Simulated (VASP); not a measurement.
# ZrS₂, band structure: which settings are enough?

ZrS₂, P-3m1 (no. 164), 3 atoms in the cell. LDA; PAW potentials Zr_sv, S (LDA set). VASP 6.6.1.

Wanted: band energies at the path's corners within 0.02 eV; smallest gap over path and mesh within 0.01 eV.

What the run is for: bands; Route: KPOINTS_OPT.

Caution: the series after EDIFF ran at its loose choice, so their scatter is partly unfinished convergence.

Band energies at the path's corners: the two highest filled and two next bands alone, counted from the valence top.

POSCAR:
```
ZrS2
1.0
    3.6913825498      0.0000000000      0.0000000000
   -1.8456912749      3.1968310632      0.0000000000
    0.0000000000      0.0000000000      6.0410770100
Zr S
1 2
Direct
    0.0000000000      0.0000000000      0.0000000000
    0.3333333333      0.6666666667      0.2379099700
    0.6666666667      0.3333333333      0.7620900300
```

The series start from Plane-wave cutoff (eV): 300; k-point mesh: 6 × 6 × 3; Electronic threshold (eV): 1e-6; Precision mode (PREC): Accurate; Bands in all (NBANDS): 25; Highest l that the mixer handles (LMAXMIX): 4. Each series keeps the choices made before it, and each single choice may use up half of a tolerance.

## Plane-wave cutoff (eV)

| Plane-wave cutoff (eV) | Band energies at the path's corners, largest deviation (eV) | Smallest gap over path and mesh (eV) | Time (s) |
|---|---|---|---|
| 210 | 0.014 | 0.898 | 15 |
| 260 | 0.005 | 0.903 | 17 |
| 300 | 0.002 | 0.901 | 21 |
| 340 | 0.001 | 0.899 | 21 |
| 420 | 0.000 | 0.899 | 38 |
| 520 (reference) | 0.000 | 0.899 | 52 |

Chosen: 260, the loosest value from which every tighter one stays within half of the tolerance.

## k-point mesh

| k-point mesh | Band energies at the path's corners, largest deviation (eV) | Smallest gap over path and mesh (eV) | Time (s) |
|---|---|---|---|
| 2 × 2 × 2 | 0.369 | 0.624 | 17 |
| 3 × 3 × 2 | 0.084 | 0.845 | 15 |
| 4 × 4 × 2 | 0.045 | 0.876 | 15 |
| 5 × 5 × 3 | 0.019 | 0.894 | 17 |
| 6 × 6 × 3 | 0.008 | 0.903 | 17 |
| 7 × 7 × 4 | 0.003 | 0.906 | 20 |
| 9 × 9 × 5 (reference) | 0.000 | 0.909 | 25 |

Chosen: 7 × 7 × 4.

## Electronic threshold (eV)

| Electronic threshold (eV) | Band energies at the path's corners, largest deviation (eV) | Smallest gap over path and mesh (eV) | Time (s) |
|---|---|---|---|
| 0.001 | 0.001 | 0.906 | 15 |
| 0.0001 | 0.001 | 0.907 | 17 |
| 1e-5 | 0.000 | 0.906 | 18 |
| 1e-6 | 0.000 | 0.906 | 20 |
| 1e-7 (reference) | 0.000 | 0.906 | 21 |

Chosen: 0.001.

## Precision mode (PREC)

| Precision mode (PREC) | Band energies at the path's corners, largest deviation (eV) | Smallest gap over path and mesh (eV) | Time (s) |
|---|---|---|---|
| SingleN | 0.004 | 0.905 | 7.7 |
| Normal | 0.000 | 0.906 | 7.6 |
| Accurate (reference) | 0.000 | 0.906 | 15 |

Chosen: SingleN.

## Bands in all (NBANDS)

| Bands in all (NBANDS) | Band energies at the path's corners, largest deviation (eV) | Smallest gap over path and mesh (eV) | Time (s) |
|---|---|---|---|
| 15 | 0.003 | 0.907 | 5.0 |
| 16 | 0.002 | 0.907 | 6.4 |
| 18 | 0.001 | 0.906 | 6.7 |
| 25 | 0.000 | 0.905 | 7.7 |
| 35 (reference) | 0.000 | 0.905 | 11 |

Chosen: 15.

## Highest l that the mixer handles (LMAXMIX)

| Highest l that the mixer handles (LMAXMIX) | Band energies at the path's corners, largest deviation (eV) | Smallest gap over path and mesh (eV) | Time (s) |
|---|---|---|---|
| 4 | 0.000 | 0.907 | 5.0 |
| 2 | 0.000 | 0.907 | 5.3 |
| 6 | 0.000 | 0.907 | 5.7 |

Chosen: 4; no other choice that stays within half of the tolerance saves 30 % of the time.

## All choices together

| Input | Band energies at the path's corners, largest deviation (eV) | Smallest gap over path and mesh (eV) | Time (s) |
|---|---|---|---|
| the program's defaults (naive) | 0.039 | 0.879 | 7.0 |
| chosen settings | 0.005 | 0.907 | 5.0 |
| reference settings throughout | 0.000 | 0.904 | 175 |

The tolerance is met.

## The input

INCAR:
```
GGA = CA ; ISMEAR = 0
SIGMA = 0.03 ; LWAVE = F
LCHARG = F ; NBANDS = 15
PREC = SingleN ; LASPH = T
LREAL = F ; ALGO = Normal
EDIFF = 0.001 ; NELM = 120
GGA_COMPAT = F ; ENCUT = 260
EFERMI = MIDGAP ; LMAXMIX = 4
```

KPOINTS:
```
Automatic mesh
0
Gamma
  7 7 4
  0 0 0
```

KPOINTS_OPT:
```
path GMKGALHA,LM,KH
12
line-mode
reciprocal
 0.0000000000  0.0000000000  0.0000000000  G
 0.5000000000  0.0000000000  0.0000000000  M

 0.5000000000  0.0000000000  0.0000000000  M
 0.3333333333  0.3333333333  0.0000000000  K

 0.3333333333  0.3333333333  0.0000000000  K
 0.0000000000  0.0000000000  0.0000000000  G

 0.0000000000  0.0000000000  0.0000000000  G
 0.0000000000  0.0000000000  0.5000000000  A

 0.0000000000  0.0000000000  0.5000000000  A
 0.5000000000  0.0000000000  0.5000000000  L

 0.5000000000  0.0000000000  0.5000000000  L
 0.3333333333  0.3333333333  0.5000000000  H

 0.3333333333  0.3333333333  0.5000000000  H
 0.0000000000  0.0000000000  0.5000000000  A

 0.5000000000  0.0000000000  0.5000000000  L
 0.5000000000  0.0000000000  0.0000000000  M

 0.3333333333  0.3333333333  0.0000000000  K
 0.3333333333  0.3333333333  0.5000000000  H
```

Commands:
```
cat potpaw_LDA.64/Zr_sv/POTCAR potpaw_LDA.64/S/POTCAR > POTCAR
mpirun -np 1 vasp_std > vasp.out
```

Limits: LDA gaps are mostly well below measured ones; 12 points a segment give these numbers, but are too few to draw the bands.

The chosen input took VASP 6.6.1 5.0 s on 1 core (Intel Xeon 6975P-C (Granite Rapids)), a shared host.

## An input that fails: smearing far too wide

It runs to its end, but against the unchanged starting input it is off by 0.129 eV in the band energies at the path's corners, 0.093 eV in the smallest gap over path and mesh.

Changes against the starting input:
```
- SIGMA = 0.03
- NELM = 120
+ SIGMA = 1.0
+ NELM = 51
```
